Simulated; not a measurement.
A point defect in InP

Level of theory: DFT PBE, scalar-relativistic, plane waves, PAW. Run with 420 eV cutoff, 2×2×2 k-mesh, shifted by half a step, Gaussian smearing of 0.02 eV, collinear spin.

Host crystal, relaxed:

```yaml
crystal:
  lattice:
    - [0.00000, 2.97989, 2.97989]
    - [2.97989, 0.00000, 2.97989]
    - [2.97989, 2.97989, 0.00000]
  atoms:
    - { symbol: In, position: [0.00000, 0.00000, 0.00000] }
    - { symbol: P, position: [0.25000, 0.25000, 0.25000] }
```

Supercell of 32 atoms, rows in host cell vectors: 1 -3 1; -3 1 1; 1 1 -3. Atoms relax at the host's cell, keeping the symmetry that the supercell leaves at the site. The cell is small, so energies carry finite-size errors of tenths of an eV. The host's Kohn–Sham gap is 0.44 eV. Atoms are taken from and returned to the elements' standard states. Charged cells are corrected for image charges with the computed static dielectric tensor (mean 15.1) and aligned with the host's potential at far atoms (alignment terms reach 0.14 eV; the program doubts the alignment in some charges, where it is up to 0.14 eV). No band-filling term is added, and the Fermi level counts from the host's valence band top.

The defect is a foreign atom on an In site at (0.000, 0.000, 0.000) of the host cell.

| charge | E_f at the valence band top (eV) | over the neutral state (eV) | moment (μB) | largest move (Å) | atoms near the site |
| --- | --- | --- | --- | --- | --- |
| +1 | 1.09 | -0.30 | 2.00 | 0.25 | 4 P at 2.33 Å |
| 0 | 1.38 | 0.00 | 3.00 | 0.20 | 4 P at 2.38 Å |
| -1 | 2.19 | 0.81 | 4.00 | 0.16 | 4 P at 2.42 Å |

Among the charges computed the stable one is +1 at the valence band top, changing to 0 at 0.30 eV. In charge -1 the extra carrier would gain by moving to a band edge of the host, so it isn't bound in the gap. In charge 0, -1 the cell has partly filled bands: a level of the defect may be part filled, the carrier may sit in the host's bands, or levels may cross between the k points, so transitions that involve it are doubtful.

**Question.** Which element is it? Judge by the nearest distance in charge 0 and covalent radii.
A. Ca
B. Rb
C. K
D. Cr
E. O

**Answer.** D. The nearest neighbour is P at 2.38 Å, and the summed covalent radii with P are 2.83 Å for Ca, 2.46 Å for Cr, 3.10 Å for K, 1.73 Å for O, 3.27 Å for Rb, so Cr fits best. Bonds can miss such sums by a tenth of an ångström or more.

Time and hardware: 7 of the runs behind this needed 5.6 s to 2.6 min of wall time each (median 31 s), on 1 to 4 threads of Arm Neoverse V2 (where recorded). Among them: PBE single point, 11 s on 4 threads; PBE relaxation (3 runs), 2.3 to 2.6 min each on 4 threads. Launch command of the longest: `dft run input.yaml --threads 4 --pin off --max-ram 6144MiB --backend cpu --events-out ev --progress --plain --runs-dir out`. Each time covers all that its run computed. Some machines were shared, so the times are rough. The program was a development build.
